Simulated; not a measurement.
The cell is COD entry 1539819, as deposited and not checked against the literature; nothing was relaxed.

An input for YbP: DFT, PBEsol, PAW with the program's default frozen-core files, scalar-relativistic. The PAW files were made with PBE; their cores are remade for this functional.

```yaml
crystal:
  lattice:
    - [0.0, 2.77575, 2.77575]
    - [2.77575, 0.0, 2.77575]
    - [2.77575, 2.77575, 0.0]
  atoms:
    - { symbol: Yb, position: [0.5, 0.5, 0.5] }
    - { symbol: P, position: [0.0, 0.0, 0.0] }
kpoints:
  mp_grid: { grid: [13, 13, 13] }
  band_path:
    path:
      - [0.0, 0.0, 0.0]
      - [0.5, 0.0, 0.5]
      - [0.625, 0.25, 0.625]
      - [0.375, 0.375, 0.75]
      - [0.0, 0.0, 0.0]
      - [0.5, 0.5, 0.5]
      - [0.5, 0.25, 0.75]
      - [0.5, 0.0, 0.5]
    npoints: 5
scf:
  occupations: { method: fermi_dirac, width: 0.03 }
hamiltonian:
  xc: pbesol
  pseudopotentials: { kind: paw }
output:
  forces: true
  stress: true
  eigenvalues: true
  efg: { contact_densities: true }
```

Set-up and iterations as logged by the program (the results part is left out, to be predicted):

```
Engine: dft
Pseudopotentials: kind: paw
Pseudopotential: Yb, paw, valence charge 24, recommended cutoff 420 eV (normal)
Pseudopotential: P, paw, valence charge 5, recommended cutoff 420 eV (normal)
Functional definition: PBEsol
  exchange = pbesol_x
  correlation = pbesol_c
Crystal: 2 atoms, lattice volume = 42.773 Å³
Basis set: ecut = 420 eV, 869 PW (Γ), exchange–correlation on 54×54×54 points (8 copies of the dense FFT grid, shifted against one another)
Bands: 19, of which v1, the nominal top of the filled ones, is band 15 counted from 1 (14 counted from 0)
Symmetry: 48 space group operations
Space group: Fm-3m (ITA 225), of the structure as read, at distance tolerance 3.5e-5 Å
k-points: 84 of 2197
Non-local potential: Yb, projectors of the file, l = 0: 3, l = 1: 2, l = 2: 2, l = 3: 3
Non-local potential: P, projectors of the file, l = 0: 2, l = 1: 2, l = 2: 2
PAW form: soft (Blöchl's): semilocal exchange-correlation on the pseudo side does not see the compensation charge
PAW frozen core: Yb, regenerated for the run's functional, and the local potential with it (the file was generated under x = pbe(κ = 0.804, μ = 0.2195149727645171), c = pbe(β = 0.06672455060314922))
PAW frozen core: P, regenerated for the run's functional, and the local potential with it (the file was generated under x = pbe(κ = 0.804, μ = 0.2195149727645171), c = pbe(β = 0.06672455060314922))
PAW one-centre angular grid: Yb, 590 points (default); XC on 64 Gauss nodes
PAW one-centre angular grid: P, 110 points (default); XC on 64 Gauss nodes
Initial density: superposition of atomic densities (neutral atoms: chi_scale 0, normalization atom), corrected by the library's trained network
Initial wavefunctions: pseudopotential atomic-orbital guess
Functional: x = pbesol(κ = 0.804, μ = 0.12345679012345678), c = pbesol(β = 0.046)
SCF iter   1: F=—  HF=-14419.050648 eV  |F-HF|=—  |Δ(HF+E_count)|=         —  Δρ=9.90e-3  dr2=5.64e-2  ethr=1.77e-3  ⟨swp⟩=5.7  Hψ=8047  notcnv=0
SCF iter   2: F=—  HF=-14419.043791 eV  |F-HF|=—  |Δ(HF+E_count)|=   6.86e-3  Δρ=6.04e-3  dr2=2.16e-2  ethr=1.94e-4  ⟨swp⟩=2.2  Hψ=3576  notcnv=0  defer=2
SCF iter   3: F=—  HF=-14419.040900 eV  |F-HF|=—  |Δ(HF+E_count)|=   2.89e-3  Δρ=1.24e-3  dr2=5.87e-4  ethr=7.43e-5  ⟨swp⟩=2.1  Hψ=2256  notcnv=0  defer=4
SCF iter   4: F=—  HF=-14419.040947 eV  |F-HF|=—  |Δ(HF+E_count)|=   4.67e-5  Δρ=3.48e-4  dr2=3.73e-5  ethr=2.02e-6  ⟨swp⟩=2.4  Hψ=2659  notcnv=0  defer=4
SCF iter   5: F=—  HF=-14419.040935 eV  |F-HF|=—  |Δ(HF+E_count)|=   1.19e-5  Δρ=1.15e-4  dr2=9.86e-6  ethr=1.29e-7  ⟨swp⟩=2.0  Hψ=2656  notcnv=0  defer=4
SCF iter   6: F=—  HF=-14419.040936 eV  |F-HF|=—  |Δ(HF+E_count)|=   7.83e-7  Δρ=1.98e-5  dr2=1.27e-7  ethr=3.40e-8  ⟨swp⟩=2.0  Hψ=2469  notcnv=0  defer=4
SCF iter   7: F=—  HF=-14419.040936 eV  |F-HF|=—  |Δ(HF+E_count)|=   8.54e-8  Δρ=7.43e-6  dr2=2.75e-8  ethr=3.45e-10  ⟨swp⟩=8.1  Hψ=9320  notcnv=0
SCF iter   8: F=-14419.040936 eV  HF=-14419.040936 eV  |F-HF|=2.87e-8  |Δ(HF+E_count)|=   3.51e-8  Δρ=2.56e-6  dr2=3.85e-9  ethr=9.49e-11  ⟨swp⟩=6.0  Hψ=7138  notcnv=0
```

Semilocal functionals without a Hubbard term describe localised f shells poorly; where the shell is localised, the real material differs.

Question: What pressure will this run report?

Answer: -1.37 GPa (positive in compression).

Question: Is there a band gap?

Answer: none: with an odd electron count and no spin polarisation the bands can't all be full, a metal in this set-up (spin order or a larger cell could open a gap).

Cost: the run behind this (2 atoms in its input) needed 7.3 s of wall time on one thread (processor not recorded). The program was a development build.
